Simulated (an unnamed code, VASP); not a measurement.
# C214N in two plane-wave programs

One calculation is typed for both programs; each brings its own data sets. How far apart do they land? The cell is taken from a series of runs on this material, whose earlier steps may have relaxed, scaled, displaced or heated it; both programs get it as it stands.

Method: plane waves, with VASP 6.6.1 beside it; PBEsol, in the unnamed code.

### Step 1. Starting point

The cell holds 215 atoms: 214 C and 1 N. Cell: a = 10.661 Å, b = 10.661 Å, c = 10.661 Å, α = 90.0°, β = 90.0°, γ = 90.0°. It derives from C (C (Fd-3m)). Nearest the centre at fractional (0.458, 0.458, 0.542): N215 at 0.86 Å, C113 at 1.91 Å, C105 at 1.91 Å, C112 at 1.91 Å, C109 at 2.07 Å, C110 at 2.07 Å, C108 at 2.07 Å, C88 at 2.61 Å. The cell carries charge −1.

### Step 2. The unnamed code: single point, PBEsol

The unnamed code runs on its default PAW (the set named soft_2) files.

With cell and atoms fixed, the geometry can't cause a difference; cores, projectors, grids and the points listed under the comparison can.

input.yaml

```yaml
crystal:
  lattice:
    - [10.66142552, 0.0, 0.0]
    - [0.0, 10.66142552, 0.0]
    - [0.0, 0.0, 10.66142552]
  atoms:
    - { symbol: C, position: [-7.9154e-05, 5.0903e-05, 0.166692865] }
    - { symbol: C, position: [-8.1346e-05, 0.166764662, 1.0987e-05] }
    - { symbol: C, position: [0.166634606, 4.8711e-05, 1.0987e-05] }
    - { symbol: C, position: [0.166770127, 0.166900183, 0.166835104] }
    - { symbol: C, position: [0.083351121, 0.083481177, 0.250028372] }
    - { symbol: C, position: [0.083368303, 0.250106616, 0.083426959] }
    - { symbol: C, position: [0.24997656, 0.083498359, 0.083426959] }
    - { symbol: C, position: [0.250279444, 0.250409501, 0.250328996] }
    - { symbol: C, position: [9.2924e-05, 0.00022298, 0.499945338] }
    - { symbol: C, position: [0.000101051, 0.166749188, 0.33333153] }
    - { symbol: C, position: [0.166619132, 0.000231107, 0.33333153] }
    - { symbol: C, position: [0.16662151, 0.166751567, 0.499983723] }
    - { symbol: C, position: [0.083317556, 0.083447612, 0.583375231] }
    - { symbol: C, position: [0.083441035, 0.250204328, 0.416749713] }
    - { symbol: C, position: [0.250074272, 0.083571091, 0.416749713] }
    - { symbol: C, position: [0.249562769, 0.249692826, 0.583630508] }
    - { symbol: C, position: [-8.135e-05, 4.8706e-05, 0.83329504] }
    - { symbol: C, position: [-0.000125436, 0.166816546, 0.666655489] }
    - { symbol: C, position: [0.16668649, 4.62e-06, 0.666655489] }
    - { symbol: C, position: [0.166577385, 0.166707441, 0.833352247] }
    - { symbol: C, position: [0.083226264, 0.083356321, 0.916703369] }
    - { symbol: C, position: [0.083111047, 0.249968958, 0.750090726] }
    - { symbol: C, position: [0.249838902, 0.083241103, 0.750090726] }
    - { symbol: C, position: [0.2498389, 0.249968956, 0.916818603] }
    - { symbol: C, position: [0.000117391, 0.333344528, 0.166779302] }
    - { symbol: C, position: [9.2924e-05, 0.500114353, -0.000163279] }
    - { symbol: C, position: [0.166686494, 0.333404206, 5.5071e-05] }
    - { symbol: C, position: [0.165974527, 0.500225432, 0.166073343] }
    - { symbol: C, position: [0.083480503, 0.416870243, 0.250206041] }
    - { symbol: C, position: [0.082967772, 0.583309887, 0.082987962] }
    - { symbol: C, position: [0.249973898, 0.416789798, 0.083419237] }
    - { symbol: C, position: [0.248591792, 0.583094484, 0.248868319] }
    - { symbol: C, position: [-0.000108056, 0.333472077, 0.499985964] }
    - { symbol: C, position: [-9.6867e-05, 0.500027351, 0.333458795] }
    - { symbol: C, position: [0.167418374, 0.333647297, 0.334029039] }
    - { symbol: C, position: [0.166897274, 0.50009885, 0.499960841] }
    - { symbol: C, position: [0.083219442, 0.416770594, 0.5832891] }
    - { symbol: C, position: [0.083244519, 0.583414771, 0.416644919] }
    - { symbol: C, position: [0.251148585, 0.417728, 0.417572959] }
    - { symbol: C, position: [0.251148554, 0.582486733, 0.582331667] }
    - { symbol: C, position: [-0.000125429, 0.33340421, 0.83324314] }
    - { symbol: C, position: [-0.000108063, 0.500073736, 0.666587613] }
    - { symbol: C, position: [0.166371997, 0.333317285, 0.66674241] }
    - { symbol: C, position: [0.166621514, 0.500075971, 0.833308115] }
    - { symbol: C, position: [0.083317555, 0.416684464, 0.916612082] }
    - { symbol: C, position: [0.083441037, 0.583309982, 0.749855358] }
    - { symbol: C, position: [0.24956273, 0.416429169, 0.750366879] }
    - { symbol: C, position: [0.250074281, 0.583309984, 0.91648859] }
    - { symbol: C, position: [-0.000218117, 0.666729867, 0.166648045] }
    - { symbol: C, position: [-7.9156e-05, 0.83336683, 8.797e-06] }
    - { symbol: C, position: [0.166619135, 0.666728173, -0.00017141] }
    - { symbol: C, position: [0.166578967, 0.833380633, 0.166679066] }
    - { symbol: C, position: [0.083022549, 0.750093664, 0.249966028] }
    - { symbol: C, position: [0.08324827, 0.916707218, 0.083352477] }
    - { symbol: C, position: [0.249890965, 0.750041545, 0.083203277] }
    - { symbol: C, position: [0.249890964, 0.916856424, 0.250018148] }
    - { symbol: C, position: [-9.687e-05, 0.6666009, 0.50003234] }
    - { symbol: C, position: [-0.000218119, 0.833411651, 0.333329825] }
    - { symbol: C, position: [0.166274661, 0.666864389, 0.333195304] }
    - { symbol: C, position: [0.165974519, 0.833986349, 0.49983426] }
    - { symbol: C, position: [0.083480493, 0.749853658, 0.583189446] }
    - { symbol: C, position: [0.082967762, 0.917071732, 0.416749804] }
    - { symbol: C, position: [0.248591777, 0.751191388, 0.416965192] }
    - { symbol: C, position: [0.249973894, 0.916640453, 0.583269898] }
    - { symbol: C, position: [0.000101053, 0.666728167, 0.833310504] }
    - { symbol: C, position: [0.000117387, 0.833280396, 0.666715167] }
    - { symbol: C, position: [0.167418383, 0.666030646, 0.666412391] }
    - { symbol: C, position: [0.166770125, 0.833224589, 0.833159514] }
    - { symbol: C, position: [0.083351121, 0.750031323, 0.916578519] }
[... 13 lines left out ...]
    - { symbol: C, position: [0.333517241, 0.16754843, 0.334029039] }
    - { symbol: C, position: [0.499897295, 3.3189e-05, 0.333458795] }
    - { symbol: C, position: [0.499968794, 0.167027331, 0.499960841] }
    - { symbol: C, position: [0.416640538, 0.083349498, 0.5832891] }
    - { symbol: C, position: [0.417597944, 0.251278641, 0.417572959] }
    - { symbol: C, position: [0.583284715, 0.083374575, 0.416644919] }
    - { symbol: C, position: [0.582356677, 0.251278611, 0.582331667] }
    - { symbol: C, position: [0.333274153, 4.627e-06, 0.83324314] }
    - { symbol: C, position: [0.333187229, 0.166502053, 0.66674241] }
    - { symbol: C, position: [0.49994368, 2.1993e-05, 0.666587613] }
    - { symbol: C, position: [0.499945915, 0.16675157, 0.833308115] }
    - { symbol: C, position: [0.416554407, 0.083447612, 0.916612082] }
    - { symbol: C, position: [0.416299113, 0.249692786, 0.750366879] }
    - { symbol: C, position: [0.583179926, 0.083571093, 0.749855358] }
    - { symbol: C, position: [0.583179927, 0.250204337, 0.91648859] }
    - { symbol: C, position: [0.33369354, 0.333823596, 0.167196081] }
    - { symbol: C, position: [0.333342024, 0.500073735, 3.7681e-05] }
    - { symbol: C, position: [0.499943679, 0.33347208, 3.7681e-05] }
    - { symbol: C, position: [0.499907393, 0.500037449, 0.167223128] }
    - { symbol: C, position: [0.417088749, 0.417218805, 0.250830322] }
    - { symbol: C, position: [0.416617665, 0.583358848, 0.083447488] }
    - { symbol: C, position: [0.583228792, 0.416747721, 0.083447488] }
    - { symbol: C, position: [0.582703616, 0.582833672, 0.250884184] }
    - { symbol: C, position: [0.334556546, 0.334686602, 0.502331217] }
    - { symbol: C, position: [0.333749603, 0.501613771, 0.333814901] }
    - { symbol: C, position: [0.501483715, 0.333879659, 0.333814901] }
    - { symbol: "N", position: [0.411828979, 0.411959035, 0.58810059] }
    - { symbol: C, position: [0.407796097, 0.591053695, 0.409005988] }
    - { symbol: C, position: [0.590923639, 0.407926153, 0.409005988] }
    - { symbol: C, position: [0.590923649, 0.591053705, 0.592133523] }
    - { symbol: C, position: [0.333187208, 0.333317265, 0.833557632] }
    - { symbol: C, position: [0.334556626, 0.497728352, 0.665372943] }
    - { symbol: C, position: [0.497598296, 0.334686682, 0.665372943] }
    - { symbol: C, position: [0.499968792, 0.500098848, 0.833032343] }
    - { symbol: C, position: [0.416640525, 0.416770581, 0.916710181] }
    - { symbol: C, position: [0.417597924, 0.582486738, 0.748781048] }
    - { symbol: C, position: [0.582356681, 0.417727981, 0.748781048] }
    - { symbol: C, position: [0.58328471, 0.583414767, 0.916685122] }
    - { symbol: C, position: [0.333118288, 0.666728684, 0.166538021] }
    - { symbol: C, position: [0.333214477, 0.833280402, -0.000187745] }
    - { symbol: C, position: [0.499897294, 0.6666009, 2.6505e-05] }
    - { symbol: C, position: [0.499767348, 0.833827925, 0.166231771] }
    - { symbol: C, position: [0.416683406, 0.75082109, 0.249238605] }
    - { symbol: C, position: [0.416619761, 0.917022535, 0.083037174] }
    - { symbol: C, position: [0.58317124, 0.749999045, 0.083454942] }
    - { symbol: C, position: [0.583171239, 0.916604755, 0.250060647] }
    - { symbol: C, position: [0.333749608, 0.66624479, 0.498445917] }
    - { symbol: C, position: [0.333118283, 0.833521675, 0.333331004] }
    - { symbol: C, position: [0.498928173, 0.665732541, 0.334327148] }
    - { symbol: C, position: [0.499907397, 0.832836568, 0.50002224] }
    - { symbol: C, position: [0.417088731, 0.749229369, 0.582840883] }
    - { symbol: C, position: [0.416617665, 0.916612205, 0.416700849] }
    - { symbol: C, position: [0.58270362, 0.749175508, 0.417226011] }
    - { symbol: C, position: [0.583228793, 0.916612204, 0.583311972] }
    - { symbol: C, position: [0.333517226, 0.666030663, 0.832511263] }
    - { symbol: C, position: [0.333693527, 0.832863619, 0.666236106] }
    - { symbol: C, position: [0.501483698, 0.666244786, 0.666180024] }
    - { symbol: C, position: [0.50009537, 0.83398635, 0.833955117] }
    - { symbol: C, position: [0.416740185, 0.749853665, 0.916449146] }
    - { symbol: C, position: [0.416659738, 0.916640452, 0.749955739] }
    - { symbol: C, position: [0.582964431, 0.751191393, 0.751337854] }
    - { symbol: C, position: [0.583179834, 0.917071738, 0.916961875] }
    - { symbol: C, position: [0.666599811, -8.8061e-05, 0.166648045] }
    - { symbol: C, position: [0.666598117, 0.166749191, -0.00017141] }
    - { symbol: C, position: [0.833236774, 5.09e-05, 8.797e-06] }
    - { symbol: C, position: [0.833250577, 0.166709023, 0.166679066] }
    - { symbol: C, position: [0.749963608, 0.083152605, 0.249966028] }
    - { symbol: C, position: [0.749911489, 0.250021021, 0.083203277] }
    - { symbol: C, position: [0.916577162, 0.083378326, 0.083352477] }
    - { symbol: C, position: [0.916726368, 0.250021021, 0.250018148] }
    - { symbol: C, position: [0.666470843, 3.3186e-05, 0.50003234] }
    - { symbol: C, position: [0.666734332, 0.166404717, 0.333195304] }
    - { symbol: C, position: [0.833281595, -8.8063e-05, 0.333329825] }
    - { symbol: C, position: [0.833856293, 0.166104575, 0.49983426] }
    - { symbol: C, position: [0.749723602, 0.083610549, 0.583189446] }
    - { symbol: C, position: [0.751061332, 0.248721833, 0.416965192] }
    - { symbol: C, position: [0.916941676, 0.083097818, 0.416749804] }
    - { symbol: C, position: [0.916510397, 0.25010395, 0.583269898] }
    - { symbol: C, position: [0.666598111, 0.000231109, 0.833310504] }
    - { symbol: C, position: [0.66590059, 0.167548439, 0.666412391] }
    - { symbol: C, position: [0.83315034, 0.000247443, 0.666715167] }
    - { symbol: C, position: [0.833094533, 0.166900181, 0.833159514] }
    - { symbol: C, position: [0.749901267, 0.083481177, 0.916578519] }
    - { symbol: C, position: [0.749600641, 0.250409499, 0.749650191] }
    - { symbol: C, position: [0.916502678, 0.083498358, 0.74995308] }
    - { symbol: C, position: [0.916502682, 0.250106613, 0.916561335] }
    - { symbol: C, position: [0.666598628, 0.333248344, 0.166538021] }
    - { symbol: C, position: [0.666470843, 0.50002735, 2.6505e-05] }
    - { symbol: C, position: [0.833150346, 0.333344533, -0.000187745] }
    - { symbol: C, position: [0.833697869, 0.499897404, 0.166231771] }
    - { symbol: C, position: [0.750691033, 0.416813462, 0.249238605] }
    - { symbol: C, position: [0.749868989, 0.583301296, 0.083454942] }
    - { symbol: C, position: [0.916892478, 0.416749817, 0.083037174] }
    - { symbol: C, position: [0.916474699, 0.583301295, 0.250060647] }
    - { symbol: C, position: [0.666114734, 0.333879665, 0.498445917] }
    - { symbol: C, position: [0.665602485, 0.499058229, 0.334327148] }
    - { symbol: C, position: [0.833391619, 0.333248339, 0.333331004] }
    - { symbol: C, position: [0.832706512, 0.500037453, 0.50002224] }
    - { symbol: C, position: [0.749099313, 0.417218787, 0.582840883] }
    - { symbol: C, position: [0.749045452, 0.582833676, 0.417226011] }
    - { symbol: C, position: [0.916482148, 0.416747722, 0.416700849] }
    - { symbol: C, position: [0.916482148, 0.583358849, 0.583311972] }
    - { symbol: C, position: [0.665900606, 0.333647282, 0.832511263] }
    - { symbol: C, position: [0.66611473, 0.501613754, 0.666180024] }
    - { symbol: C, position: [0.832733563, 0.333823583, 0.666236106] }
    - { symbol: C, position: [0.833856294, 0.500225426, 0.833955117] }
    - { symbol: C, position: [0.749723609, 0.416870241, 0.916449146] }
    - { symbol: C, position: [0.751061336, 0.583094487, 0.751337854] }
    - { symbol: C, position: [0.916510395, 0.416789794, 0.749955739] }
    - { symbol: C, position: [0.916941682, 0.58330989, 0.916961875] }
    - { symbol: C, position: [0.666158207, 0.666288263, 0.167164393] }
    - { symbol: C, position: [0.666599807, 0.83341165, 0.000147757] }
    - { symbol: C, position: [0.833281594, 0.666729864, 0.000147757] }
    - { symbol: C, position: [0.833080763, 0.833210819, 0.166848872] }
    - { symbol: C, position: [0.749584086, 0.749714142, 0.250345547] }
    - { symbol: C, position: [0.749881173, 0.916604342, 0.083455351] }
    - { symbol: C, position: [0.916474286, 0.750011229, 0.083455351] }
    - { symbol: C, position: [0.916474288, 0.916604344, 0.250048458] }
    - { symbol: C, position: [0.665602488, 0.665732545, 0.501001459] }
    - { symbol: C, position: [0.666158217, 0.832895303, 0.333771422] }
    - { symbol: C, position: [0.832765247, 0.666288273, 0.333771422] }
    - { symbol: C, position: [0.833697871, 0.833827927, 0.500162282] }
    - { symbol: C, position: [0.750691041, 0.750821097, 0.583246227] }
    - { symbol: C, position: [0.749868993, 0.916604751, 0.416758392] }
    - { symbol: C, position: [0.916474695, 0.749999049, 0.416758392] }
    - { symbol: C, position: [0.916892475, 0.917022531, 0.583309879] }
    - { symbol: C, position: [0.666734331, 0.666864387, 0.833654976] }
    - { symbol: C, position: [0.666598634, 0.833521672, 0.666811353] }
    - { symbol: C, position: [0.833391616, 0.66672869, 0.666811353] }
    - { symbol: C, position: [0.833250574, 0.83338063, 0.833350677] }
    - { symbol: C, position: [0.749963606, 0.750093662, 0.916907089] }
    - { symbol: C, position: [0.749911488, 0.916856424, 0.750038678] }
    - { symbol: C, position: [0.916726368, 0.750041545, 0.750038678] }
    - { symbol: C, position: [0.916577159, 0.916707215, 0.916681371] }
total_charge: -1
basis:
  ecutwfc: 420
  xc_grid: 2
hamiltonian:
  xc: pbesol
kpoints:
  mp_grid: { grid: [1, 1, 1] }
magnetization:
  spin_polarized: true
  initial_magnetization: 2
  spin_locking: { lock_magnetization: hard }
scf:
  occupations: { method: fermi_dirac, width: 0.01 }
  max_iter: 120
  n_extra_bands: 20
  lower_state_search: "off"
output:
  forces: true
checkpoint:
  read: "../ground.run"
  write: "../ground_at_excited.run"
  compress: false
  write_wavefunctions: true
  write_every: 100000
```

Launch:

```console
dft run input.yaml --threads 32 --pin off --max-ram 84787MiB --backend cuda --events-out ev --progress --plain --runs-dir out --max-vram 78GiB
```

Numbers of over 12 decimals in the logs are rounded to 6 here.

Log:

```text
Warning: the atoms were moved onto the symmetric positions of the space group found under crystal.symmetry.tolerance 1.0e-5 (fractional; no operation is sought that the atoms, as they stand in a round, miss by more than twice it, and no atom is moved by as much as it), and the run uses the moved positions. Before a round's move an operation carried an atom to 2.19e-6 Å from where it should land, the largest such dist
Warning: the band count 452 (scf.n_extra_bands) hosts the net moment |M| = 2.0000 μB (N_el = 862) but caps the reachable moment at 2·n_bands − N_el = 42.0000 μB, below the 647 bands that the automatic rule leaves for it — a moment growing past the seed, or the majority channel's smearing tail, pins there with fewer empty majority states than that count leaves; raise or omit scf.n_extra_bands unless the cap is intende
Warning: checkpoint.read: the run can stay near the saved state's solution: 215 site(s) moved relative to the saved geometry (max |Δs| = 5.547e-3 fractional); the SCF starts from the saved state under `checkpoint.density_extrapolation: transplant`, in force with no word given; its orbitals are not used off its sites. A run without `checkpoint.read` takes nothing of the state. A lower free energy from it at the same p
scf.n_extra_bands = 20 over 432 filled bands (N_el = 862.0): the run solves 452 bands
Engine: dft, aarch64-unknown-linux-gnu
Pseudopotentials: kind: paw
Pseudopotential: C, paw, valence charge 4, recommended cutoff 420 eV (normal), C.paw
Pseudopotential: N, paw, valence charge 5, recommended cutoff 420 eV (normal), N.paw
Functional definition: PBEsol
  exchange = pbesol_x
  correlation = pbesol_c
device memory: the entry about to start is reckoned to put 6.9 GiB on a device that reports 158.3 GiB free (of which the cap on the GPU budget leaves the run 78.0 GiB)
GPU FFT provider: cuFFT
GPU libraries: cuBLAS 13.8.1, cuFFT 12.4.0, cuSOLVER 12.3.2
GPU matrix products: emulated (plane waves: as basis.precision tells), large ones in fixed point in workspaces of 1.00 GiB
Crystal: 215 atoms, lattice volume = 1211.842 Å³
Basis set: ecut = 420 eV, 23703 PW (Γ), exchange–correlation on 144×144×144 points (8 copies of the dense FFT grid, shifted against one another)
Bands: 452, of which v1, the nominal top of the filled ones, is band 431 counted from 1 (430 counted from 0)
Symmetry: 6 space group operations
Space group: R3m (ITA 160), of the structure as read, at distance tolerance 1.1e-4 Å
Magnetic group: BNS 160.65 (UNI 1295), of the structure as read, at distance tolerance 1.1e-4 Å
k-points: 1
Non-local potential: C, projectors of the file, l = 0: 2, l = 1: 2, l = 2: 1
Non-local potential: N, projectors of the file, l = 0: 2, l = 1: 2, l = 2: 1
[...]
SCF iter   6: F=—  HF=-53142.573105 eV  |Δ(HF+E_count)|=   4.75e-7  Δρ=2.98e-6 (↑2.96e-6 ↓2.98e-6)  dr2=3.31e-7  dr2_m=1.30e-8  M=2.000 μB ∫|m|=2.242 μB  Hψ=1769
SCF iter   7: F=-53142.573105 eV  HF=-53142.573105 eV  |Δ(HF+E_count)|=   3.35e-8  Δρ=7.95e-7 (↑7.61e-7 ↓7.95e-7)  dr2=2.31e-8  dr2_m=7.02e-10  M=2.000 μB ∫|m|=2.242 μB  Hψ=3161
SCF 1 converged in 7 iterations: F = -53142.573105 eV  dr2 = 2.31e-8
[...]
device memory: the entry about to start is reckoned to put 6.4 GiB (of the 7.0 GiB reckoned in all, the device holds 0.7 GiB already) on a device that reports 157.6 GiB free (of which the cap on the GPU budget leaves the run 77.3 GiB)
NSCF: frozen V_eff on 1 k-points
[...]
SCF converged after 7 iterations
Stability checked in part: among states of this total moment the steps that led to this state did not find it unstable. No probe was made; neither looks for a lower state of another moment (fixed_total_moment; see scf.lower_state_search)
Magnetization: 2.0000 μB (432.0000 up, 430.0000 down)
Absolute magnetization: 2.2421 μB (∫|ρ↑−ρ↓|, with the PAW one-centre terms)
Spin contamination: 0.0078 ħ² per cell (⟨S²⟩ above its minimum at these occupations)
Per-site moments (μB) at R_I (Å): [(-7.028608803846481e-7, 0.634802), (2.9280355425853494e-5, 0.634833), (2.9280355425805667e-5, 0.634833), (0.000116884, 0.634815), (0.000179565, 0.634319), (0.000101696, 0.634370), (0.000101696, 0.634370), (0.000427161, 0.634268), (0.00149682, 0
Free energy (F): -53142.573105 eV
Harris-Foulkes:  -53142.573105 eV  (|F-HF|=8.34e-9)
Internal energy: -53142.573105 eV  (E = F + TS)
E sigma→0 (E₀):  -53142.573105 eV
Fermi energy:    15.751547 (↑ 16.322578, ↓ 15.519995) eV
--- Per-component energies (eV) ---
  E_band       = 3738.909994
  E_kinetic    = 19924.200289
  E_local      = -13354.698588  (includes V_loc(G=0)·N_el)
  E_nonlocal   = 5776.271522
  E_hartree    = 2938.577157
  E_xc         = -10438.932627
  E_vxc        = -13002.070776  (∫ρ·V_xc dr)
  E_paw        = -20532.994023  (= ΣΔE_a)
  E_vpaw       = -1481.947448  (= ΣTr[D̂ρ^β])
  E_aug_tail   = 0.001946  (compensation charges beyond the density's cutoff)
  E_ewald      = -37459.542387
  E_core_change = 4.543607  (= ΣΔE_core)
  E_smearing   = -0.000000  (= −TS)
  E_closure    = 0.000000  (closes the sum)
  E_deformation_potential = -21.690624  (in the stress; not in F)
  Σ components = -53142.573105   (vs F -53142.573105, Δ=0.00e0)
--- Forces (eV/Å), atoms counted from 1 ---
  atom   1  C     -0.00386693    -0.00386693     0.00657311
  atom   2  C     -0.00541428    -0.00940939     0.00541428
  atom   3  C     -0.00940939    -0.00541428     0.00541428
  atom   4  C     -0.00058010    -0.00058010     0.00055164
  atom   5  C      0.00650333     0.00650333    -0.00099718
  atom   6  C      0.00451138     0.00655019    -0.00124866
  [... 209 more lines of this table ...]
  max |Σ_I F_I| component: 1.93e-5 eV/Å
--- Band table (eV) ---
  k-point 0 ↑: bands = ["-8.3215", "-7.4304", "-7.3087", "-7.3087", "-7.2692", "-7.2692", "-7.1729", "-6.5808", "-6.2909", "-6.2909", "-6.2842", "-6.2842", "-6.2812", "-6.2483", "-6.2483", "-6.2289", 
  k-point 0 ↓: bands = ["-8.3158", "-7.4267", "-7.3055", "-7.3055", "-7.2613", "-7.2613", "-7.1603", "-6.5766", "-6.2885", "-6.2885", "-6.2807", "-6.2807", "-6.2762", "-6.2404", "-6.2404", "-6.2250",
```

It took 2.3 s on 1 × NVIDIA GB200 (shared by up to 2 runs) with 32 threads of Arm Neoverse V2, shared host; peak memory 1.5 GiB.

The column dr2 measures how far the density is from self-consistency, as an energy; F and HF (Harris–Foulkes) agree once it is small.

(Part 1 of 2 ends here.)

[Lines on the potential files, build, host, timing and source positions are cut from VASP's logs without a mark.]

[Logs are printed without paths, hosts, clocks, repeated set-up lines and the standing remarks that a program may print on its own settings, such as how far it seeks lower states.]

[Hosts, paths, dates, database ids (printed as entryN), source tags and the programs' standing remarks are cut or masked in the printed files.]

[VASP runs that did not converge can be left out without a line of their own.]
